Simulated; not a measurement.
# CoH (Fm-3m): reference runs

Aim: a first look at CoH with PBE, on the cell as given and on a disturbed one.

Program: an electronic-structure code. These are calculated values, not measurements. Logs are shortened: lines on timing, memory, paths and dates and some standing lists are left out, and cuts for length are marked.

### 1 Starting point

Symmetry: Fm-3m, No. 225, cubic system. Conventional cell: a = 3.686 Å, b = 3.686 Å, c = 3.686 Å, α = 90.00°, β = 90.00°, γ = 90.00°. Around Co (site symmetry m-3m) lie 6 H at 1.84 Å. H (site symmetry m-3m) has 6 Co at 1.84 Å as nearest neighbours.

The cell comes from a database or a generator and needn't be the stable form of this composition.

### 2 Single point, PBE, collinear spin, ferromagnetic start

input.yaml reads:

```yaml
crystal:
  lattice:
    - [0.0, 1.84296171, 1.84296171]
    - [1.84296171, 0.0, 1.84296171]
    - [1.84296171, 1.84296171, 0.0]
  atoms:
    - { symbol: Co, position: [0.0, 0.0, 0.0], spin: 2.0 }
    - { symbol: H, position: [0.5, 0.5, 0.5] }
hamiltonian:
  xc: pbe
  pseudopotentials: { kind: paw }
magnetization:
  spin_polarized: true
kpoints:
  mp_grid: { grid: [12, 12, 12] }
scf:
  occupations: { method: fermi_dirac, width: 0.05 }
output:
  forces: true
  stress: true
  eigenvalues: true
```

Potentials or basis: built-in PAW.

Run with:

```
$ dft run input.yaml --threads 2 --pin off --max-ram 5120MiB --backend cpu --events-out ev --progress --plain --runs-dir out
```

Standard output:

```text
Warning: RAYON_NUM_THREADS=2 ignored (pool sized by the plan → 2); use --threads N
Engine: dft, aarch64-unknown-linux-gnu
Pseudopotentials: kind: paw
Pseudopotential: Co, paw, valence charge 17, recommended cutoff 420 eV (normal), Co.paw
Pseudopotential: H, paw, valence charge 1, recommended cutoff 420 eV (normal), H.paw
Functional definition: PBE
  parameter kappa = 0.804
  parameter beta = 0.06672455060314922
  exchange = pbe_x(kappa = kappa, mu = beta*pi^2/3)
  correlation = pbe_c(beta = beta)
Crystal: 2 atoms, lattice volume = 12.519 Å³
Basis set: ecut = 420 eV, 259 PW (Γ), exchange–correlation on 36×36×36 points (8 copies of the dense FFT grid, shifted against one another)
Bands: 14, of which v1, the nominal top of the filled ones, is band 9 counted from 1 (8 counted from 0)
Symmetry: 48 space group operations
Space group: Fm-3m (ITA 225), of the structure as read, at distance tolerance 2.3e-5 Å
Magnetic group: BNS 225.116 (UNI 1618), of the structure as read, at distance tolerance 2.3e-5 Å
k-points: 72 of 1728
Non-local potential: Co, projectors of the file, l = 0: 3, l = 1: 2, l = 2: 3, l = 3: 1
Non-local potential: H, projectors of the file, l = 0: 2, l = 1: 1
PAW form: soft (Blöchl's): semilocal exchange-correlation on the pseudo side does not see the compensation charge
PAW one-centre angular grid: Co, 590 points (default); XC on 64 Gauss nodes
PAW one-centre angular grid: H, 110 points (default); XC on 64 Gauss nodes
Initial density: superposition of atomic densities (chi_scale 0.1, normalization cell)
Starting moments: Σ|m| = 2 μB on 1 of 2 sites
Initial wavefunctions: pseudopotential atomic-orbital guess
Functional: x = pbe(κ = 0.804, μ = 0.2195149727645171), c = pbe(β = 0.06672455060314922)
SCF iter   1: F=—  HF=-5141.154415 eV  |F-HF|=—  |Δ(HF+E_count)|=         —  Δρ=9.47e-2 (↑9.47e-2 ↓4.83e-2)  dr2=1.46e0  dr2_m=1.30e-1  M=1.477 μB ∫|m|=1.580 μB  β_m=0.30  ethr=3.10e-3  ⟨swp⟩=4.9  Hψ=9467  notcnv=0
Mixer restart at iter 1: flushing history
preconditioner: auto → none  [metal: Δε(μ)=0.019 eV  Ē_g=12.993 eV  σ=0.050 eV  W_gap=0.09  n_scr=0 (ndim 8)  ℏωp=33.2 eV  f_vac=0.000  D(μ)=1.20/eV (n_scr^D=14)]
SCF iter   2: F=—  HF=-5140.685332 eV  |F-HF|=—  |Δ(HF+E_count)|=   4.69e-1  Δρ=4.99e-2 (↑2.05e-2 ↓4.99e-2)  dr2=1.93e-1  dr2_m=7.37e-2  M=1.444 μB ∫|m|=1.552 μB  β_m=0.28  ethr=3.10e-3  ⟨swp⟩=2.8  Hψ=5020  notcnv=0  defer=23
SCF iter   3: F=—  HF=-5141.113564 eV  |F-HF|=—  |Δ(HF+E_count)|=   4.28e-1  Δρ=3.37e-2 (↑2.01e-2 ↓3.37e-2)  dr2=2.78e-2  dr2_m=7.57e-2  M=1.403 μB ∫|m|=1.516 μB  β_m=0.44  ethr=1.07e-3  ⟨swp⟩=2.4  Hψ=3844  notcnv=0  defer=24
SCF iter   4: F=—  HF=-5141.795881 eV  |F-HF|=—  |Δ(HF+E_count)|=   6.82e-1  Δρ=3.21e-2 (↑1.66e-2 ↓3.21e-2)  dr2=2.48e-2  dr2_m=6.61e-2  M=1.247 μB ∫|m|=1.378 μB  β_m=0.19  ethr=1.55e-4  ⟨swp⟩=2.2  Hψ=4319  notcnv=0  defer=24
SCF iter   5: F=—  HF=-5141.926545 eV  |F-HF|=—  |Δ(HF+E_count)|=   1.31e-1  Δρ=1.61e-2 (↑1.61e-2 ↓4.66e-3)  dr2=1.58e-2  dr2_m=9.54e-3  M=1.209 μB ∫|m|=1.341 μB  β_m=0.54  ethr=1.38e-4  ⟨swp⟩=2.2  Hψ=4623  notcnv=0  defer=27
SCF iter   6: F=—  HF=-5141.954517 eV  |F-HF|=—  |Δ(HF+E_count)|=   2.80e-2  Δρ=5.31e-3 (↑5.31e-3 ↓1.54e-3)  dr2=1.83e-3  dr2_m=1.00e-3  M=1.181 μB ∫|m|=1.316 μB  β_m=0.77  ethr=8.76e-5  ⟨swp⟩=1.1  Hψ=2295  notcnv=0  defer=27
SCF iter   7: F=—  HF=-5141.959956 eV  |F-HF|=—  |Δ(HF+E_count)|=   5.44e-3  Δρ=5.47e-4 (↑5.47e-4 ↓1.99e-4)  dr2=1.58e-5  dr2_m=1.17e-5  M=1.170 μB ∫|m|=1.305 μB  β_m=0.89  ethr=1.02e-5  ⟨swp⟩=1.0  Hψ=2016  notcnv=0  defer=27
SCF iter   8: F=—  HF=-5141.960291 eV  |F-HF|=—  |Δ(HF+E_count)|=   3.35e-4  Δρ=1.15e-4 (↑1.15e-4 ↓9.14e-5)  dr2=3.52e-6  dr2_m=5.29e-8  M=1.168 μB ∫|m|=1.303 μB  β_m=0.94  ethr=8.80e-8  ⟨swp⟩=2.2  Hψ=2815  notcnv=0  defer=27
SCF iter   9: F=—  HF=-5141.960304 eV  |F-HF|=—  |Δ(HF+E_count)|=   1.36e-5  Δρ=4.87e-5 (↑1.21e-5 ↓4.87e-5)  dr2=1.26e-7  dr2_m=9.78e-8  M=1.167 μB ∫|m|=1.303 μB  β_m=0.91  ethr=1.96e-8  ⟨swp⟩=2.1  Hψ=3207  notcnv=0  defer=27
SCF iter  10: F=—  HF=-5141.960305 eV  |F-HF|=—  |Δ(HF+E_count)|=   5.23e-7  Δρ=1.57e-5 (↑1.14e-5 ↓1.57e-5)  dr2=3.37e-9  dr2_m=2.06e-8  M=1.167 μB ∫|m|=1.303 μB  β_m=0.96  ethr=7.02e-10  ⟨swp⟩=1.4  Hψ=2170  notcnv=0  defer=27
SCF iter  11: F=—  HF=-5141.960305 eV  |F-HF|=—  |Δ(HF+E_count)|=   6.22e-8  Δρ=6.97e-6 (↑3.79e-6 ↓6.97e-6)  dr2=1.07e-9  dr2_m=3.26e-9  M=1.167 μB ∫|m|=1.303 μB  β_m=0.98  ethr=1.87e-11  ⟨swp⟩=2.0  Hψ=3369  notcnv=0  defer=27
SCF iter  12: F=-5141.960305 eV  HF=-5141.960305 eV  |F-HF|=0.00e0  |Δ(HF+E_count)|=  8.29e-10  Δρ=2.42e-7 (↑2.42e-7 ↓1.03e-7)  dr2=1.13e-12  dr2_m=3.34e-12  M=1.167 μB ∫|m|=1.303 μB  ethr=5.93e-12  ⟨swp⟩=1.8  Hψ=5272  notcnv=0
SCF 1 converged in 12 iterations: F = -5141.960305 eV  dr2 = 1.13e-12
SCF converged after 12 iterations
Magnetization: 1.1672 μB (9.5836 up, 8.4164 down)
Absolute magnetization: 1.3027 μB (∫|ρ↑−ρ↓|, with the PAW one-centre terms)
Spin contamination: 0.0150 ħ² per cell (⟨S²⟩ above its minimum at these occupations)
Per-site moments (μB) at R_I (Å): [(1.162165988537858, 0.760221705375), (-0.021903275935861027, 0.760221705375)]
Free energy (F): -5141.960305 eV
Harris-Foulkes:  -5141.960305 eV  (|F-HF|=0.00e0)
Internal energy: -5141.950891 eV  (E = F + TS)
E sigma→0 (E₀):  -5141.955598 eV
Entropy (-TS):   -0.009414 eV (-4.707 meV/atom)
Fermi energy:    17.802907 eV
--- Per-component energies (eV) ---
  E_band       = -253.256644
  E_kinetic    = 468.092777
  E_local      = -2957.466744  (includes V_loc(G=0)·N_el)
  E_nonlocal   = 459.979647
  E_hartree    = 1243.243239
  E_xc         = -168.315349
  E_vxc        = -217.347718  (∫ρ·V_xc dr)
  E_paw        = -1517.944184  (= ΣΔE_a)
  E_vpaw       = -492.999750  (= ΣTr[D̂ρ^β])
  E_aug_tail   = -0.001264  (compensation charges beyond the density's cutoff)
  E_ewald      = -2669.539012
  E_smearing   = -0.009414  (= −TS)
  E_closure    = 0.000000  (closes the sum)
  Σ components = -5141.960305   (vs F -5141.960305, Δ=0.00e0)
--- Forces (eV/Å), atoms counted from 1 ---
  atom   1  Co    -0.00000000    -0.00000000     0.00000000
  atom   2  H      0.00000000     0.00000000     0.00000000
  max |Σ_I F_I| component: 3.29e-31 eV/Å
--- Stress (GPa, compression-positive) ---
        2.744498      -0.000000       0.000000
        0.000000       2.744498      -0.000000
       -0.000000      -0.000000       2.744498
  P = ⅓ Tr σ = 2.7445 GPa (27.445 kbar)
--- Band table (eV; the first three rows and the last of 144) ---
  k-point 0 ↑: bands = ["-78.0312", "-41.2121", "-41.2121", "-41.2121", "5.2105", "15.1124", "15.1124", "15.1124", "16.2064", "16.2064", "32.4681", "38.2769", "38.7537", "38.7537"]
  k-point 1 ↑: bands = ["-78.0291", "-41.2262", "-41.2140", "-41.2140", "5.4423", "15.0340", "15.1686", "15.1686", "16.1725", "16.1725", "31.3032", "37.1821", "38.6172", "38.6172"]
  k-point 2 ↑: bands = ["-78.0234", "-41.2648", "-41.2193", "-41.2193", "6.1226", "14.8084", "15.2747", "15.2747", "16.1364", "16.1364", "28.8667", "35.1375", "38.3519", "38.3519"]
  k-point 71 ↓: bands = ["-76.5010", "-39.8994", "-39.8994", "-39.8394", "10.6225", "15.2621", "15.2621", "16.9910", "18.5775", "21.7966", "23.6890", "23.6890", "26.3191", "40.7464"]
```

Run time: 1.4 s. Hardware: 2 threads of Arm Neoverse V2, shared host; peak memory 0.28 GiB.

Results:

* Free energy: -5141.9603 eV
* Pressure: 2.7 GPa
* Band gap on the k mesh: none (metal or under the smearing width)
* Net moment: 1.17 μB per cell
* Absolute moment: 1.30 μB per cell
* Site moments: Co +1.16; H -0.02 μB

Levels at points of the mesh, in eV from the Fermi level:
Spin up:
```csv
k point,band 7,band 8,band 9,band 10,band 11,band 12,band 13,band 14
"(0.00, 0.00, 0.00)",-2.69,-2.69,-1.60,-1.60,14.67,20.47,20.95,20.95
"(0.00, 0.00, -0.50)",-2.85,-2.85,-0.91,-0.91,3.91,12.44,20.72,20.72
"(0.00, -0.50, -0.50)",-0.89,-0.73,-0.73,0.36,3.80,10.92,10.92,14.72
```
Spin down:
| k point | band 6 | band 7 | band 8 | band 9 | band 10 | band 11 |
| --- | --- | --- | --- | --- | --- | --- |
| (0.00, 0.00, 0.00) | -1.40 | -1.40 | -1.40 | -0.49 | -0.49 | 14.64 |
| (0.00, 0.00, -0.50) | -4.85 | -1.78 | -1.78 | 0.46 | 0.46 | 4.81 |
| (0.00, -0.50, -0.50) | -3.41 | 0.28 | 0.32 | 0.77 | 0.77 | 4.65 |

Caveat: the pressure holds a Pulay correction of +0.3 GPa for the finite cutoff.

### 3 Single point, PBE, collinear spin, ferromagnetic start (atoms moved at random, drawn with an rms of 0.05 Å)

Changes to input.yaml since step 2:

```diff
@@ -6,4 +6,4 @@
   atoms:
-    - { symbol: Co, position: [0.0, 0.0, 0.0], spin: 2.0 }
-    - { symbol: H, position: [0.5, 0.5, 0.5] }
+    - { symbol: Co, position: [0.01311, -0.009719, -0.015224], spin: 2.0 }
+    - { symbol: H, position: [0.506115, 0.50795, 0.503302] }
 hamiltonian:
```

Potentials or basis: built-in PAW.

Run with:

```
$ dft run input.yaml --threads 2 --pin off --max-ram 5120MiB --backend cpu --events-out ev --progress --plain --runs-dir out
```

Standard output:

```text
Warning: RAYON_NUM_THREADS=2 ignored (pool sized by the plan → 2); use --threads N
Engine: dft, aarch64-unknown-linux-gnu
Pseudopotentials: kind: paw
Pseudopotential: Co, paw, valence charge 17, recommended cutoff 420 eV (normal), Co.paw
Pseudopotential: H, paw, valence charge 1, recommended cutoff 420 eV (normal), H.paw
Functional definition: PBE
  parameter kappa = 0.804
  parameter beta = 0.06672455060314922
  exchange = pbe_x(kappa = kappa, mu = beta*pi^2/3)
  correlation = pbe_c(beta = beta)
Crystal: 2 atoms, lattice volume = 12.519 Å³
Basis set: ecut = 420 eV, 259 PW (Γ), exchange–correlation on 36×36×36 points (8 copies of the dense FFT grid, shifted against one another)
Bands: 14, of which v1, the nominal top of the filled ones, is band 9 counted from 1 (8 counted from 0)
Symmetry: 1 space group operations
Space group: P1 (ITA 1), of the structure as read, at distance tolerance 2.3e-5 Å
Magnetic group: BNS 1.1 (UNI 1), of the structure as read, at distance tolerance 2.3e-5 Å
k-points: 868 of 1728 (time reversal used)
Non-local potential: Co, projectors of the file, l = 0: 3, l = 1: 2, l = 2: 3, l = 3: 1
Non-local potential: H, projectors of the file, l = 0: 2, l = 1: 1
PAW form: soft (Blöchl's): semilocal exchange-correlation on the pseudo side does not see the compensation charge
PAW one-centre angular grid: Co, 590 points (default); XC on 64 Gauss nodes
PAW one-centre angular grid: H, 110 points (default); XC on 64 Gauss nodes
Initial density: superposition of atomic densities (chi_scale 0.1, normalization cell)
Starting moments: Σ|m| = 2 μB on 1 of 2 sites
Initial wavefunctions: pseudopotential atomic-orbital guess
[... 16 lines left out ...]
SCF converged after 11 iterations
Magnetization: 1.1664 μB (9.5832 up, 8.4168 down)
Absolute magnetization: 1.3018 μB (∫|ρ↑−ρ↓|, with the PAW one-centre terms)
Spin contamination: 0.0150 ħ² per cell (⟨S²⟩ above its minimum at these occupations)
Per-site moments (μB) at R_I (Å): [(1.1420385342330361, 0.7328028473990479), (-0.020266890157244366, 0.7328028473990479)]
Free energy (F): -5141.955694 eV
Harris-Foulkes:  -5141.955694 eV  (|F-HF|=1.09e-11)
Internal energy: -5141.946271 eV  (E = F + TS)
E sigma→0 (E₀):  -5141.950982 eV
Entropy (-TS):   -0.009423 eV (-4.711 meV/atom)
Fermi energy:    17.796621 eV
--- Per-component energies (eV) ---
  E_band       = -253.354707
  E_kinetic    = 468.143931
  E_local      = -2957.834789  (includes V_loc(G=0)·N_el)
  E_nonlocal   = 459.975469
  E_hartree    = 1243.371767
  E_xc         = -168.328710
  E_vxc        = -217.365315  (∫ρ·V_xc dr)
  E_paw        = -1517.950632  (= ΣΔE_a)
  E_vpaw       = -493.015481  (= ΣTr[D̂ρ^β])
  E_aug_tail   = -0.001187  (compensation charges beyond the density's cutoff)
  E_ewald      = -2669.322119
  E_smearing   = -0.009423  (= −TS)
  E_closure    = 0.000000  (closes the sum)
  Σ components = -5141.955694   (vs F -5141.955694, Δ=0.00e0)
--- Forces (eV/Å), atoms counted from 1 ---
  atom   1  Co     0.11986766     0.03572349     0.03303202
  atom   2  H     -0.11986842    -0.03572368    -0.03303218
  max |Σ_I F_I| component: 7.61e-7 eV/Å
--- Stress (GPa, compression-positive) ---
        3.534707      -0.031463      -0.029092
       -0.031463       2.787025      -0.008605
       -0.029092      -0.008603       2.775079
  P = ⅓ Tr σ = 3.0323 GPa (30.323 kbar)
--- Band table (eV; the first three rows and the last of 1736) ---
  k-point 0 ↑: bands = ["-78.0362", "-41.2179", "-41.2168", "-41.2165", "5.2109", "15.1049", "15.1050", "15.1087", "16.1985", "16.2028", "32.3895", "38.2679", "38.7702", "38.7711"]
  k-point 1 ↑: bands = ["-78.0341", "-41.2313", "-41.2195", "-41.2185", "5.4426", "15.0275", "15.1611", "15.1638", "16.1643", "16.1689", "31.2616", "37.1725", "38.5785", "38.6312"]
  k-point 2 ↑: bands = ["-78.0284", "-41.2699", "-41.2249", "-41.2238", "6.1226", "14.8014", "15.2672", "15.2700", "16.1279", "16.1327", "28.8598", "35.1328", "38.3334", "38.3606"]
  k-point 867 ↓: bands = ["-76.5176", "-39.9833", "-39.7939", "-39.7906", "11.0923", "12.9848", "16.0159", "16.0172", "18.2577", "18.2603", "22.5926", "30.1607", "38.6884", "38.6992"]
```

Run time: 20 s. Hardware: 2 threads of Arm Neoverse V2, shared host; peak memory 0.63 GiB.

What came out:

| Item | Value |
| --- | --- |
| Free energy | -5141.9557 eV |
| Pressure | 3.0 GPa |
| Largest force | 0.129 eV/Å |
| Band gap on the k mesh | none (metal or under the smearing width) |
| Net moment | 1.17 μB per cell |
| Absolute moment | 1.30 μB per cell |
| Site moments | Co +1.14; H -0.02 μB |

Forces in eV/Å, atoms in the order of the input:
```
Co   0.120  0.036  0.033
H   -0.120 -0.036 -0.033
```

Stress tensor (GPa, compression positive):
```
 3.53 -0.03 -0.03
-0.03  2.79 -0.01
-0.03 -0.01  2.78
```

Caveat: the pressure holds a Pulay correction of +0.3 GPa for the finite cutoff.
